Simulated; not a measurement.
**Will it converge? AgNO₂**

We look at AgNO₂: an experimental structure (space group Imm2), with 4 atoms per cell. Source: COD entry 2105346, which need not be the ambient phase.

```yaml
crystal:
  lattice:
    - [-1.76400, 3.08600, 2.59050]
    - [1.76400, -3.08600, 2.59050]
    - [1.76400, 3.08600, -2.59050]
  atoms:
    - { symbol: N, position: [0.44460, 0.44460, 0.00000] }
    - { symbol: Ag, position: [0.00000, 0.00000, 0.00000] }
    - { symbol: O, position: [0.74480, 0.57470, 0.17010] }
    - { symbol: O, position: [0.40460, 0.57470, 0.82990] }
```

Site labels below count the atoms in this order, from 1.

Theory: DFT, PBEsol, PAW, plane waves, scalar-relativistic.

```
Plane-wave cutoff : 420 eV
k-point mesh      : 6×8×7 (Γ-centred)
Occupations       : Gaussian smearing, 0.05 eV
Spin              : off
```

The starting density is a sum of atomic densities corrected by a trained network, so it is already close to self-consistency.

Gaps of semilocal functionals run low against measured ones.

The mesh has less symmetry than the lattice, which lowers the symmetry of the run.

Default run: converged in 7 iterations, with a gap of 1.51 eV on the k-mesh. The search for lower states is off, and runs that name a mixer don't switch to direct minimisation.

(1) Change to fixed occupations (limit 70 iterations). Does it converge, and to what?

(2) Change to Broyden, β 1.5, history 8 (limit 70 iterations). Does it converge, and to what?

(3) Change to linear mixing, β 0.2, no preconditioner (limit 70 iterations). Does it converge, and to what?

(4) What happens with Fermi–Dirac smearing, width 0.15 eV (limit 70 iterations)?

(5) Outcome with Methfessel–Paxton smearing, width 0.3 eV (limit 70 iterations)?

Answers

(1) Converged in 7 iterations: free energy unchanged, zero-width estimate unchanged.

(2) Input refused. invalid value for `scf.mixing.beta`: must be finite and in (0, 1]; got 1.5

(3) Converged in 23 iterations: the same free energy.

(4) Converged in 7 iterations: free energy shifted by -0.1 meV/atom, zero-width estimate shifted by +0.3 meV/atom, forces change by up to 0.005 eV/Å.

(5) Converged in 7 iterations: free energy unchanged, zero-width estimate unchanged.

Cost: 5 of the runs behind this (inputs of 4 atoms) needed 32 to 55 s of wall time each (median 34 s), on 2 threads of AMD EPYC (Zen 3). Launch command: `dft run input.yaml --threads 2 --pin off --max-ram 5120MiB --backend cpu --events-out ev --progress --plain --runs-dir out`. The hosts were shared, so the times are rough. The program was a development build.
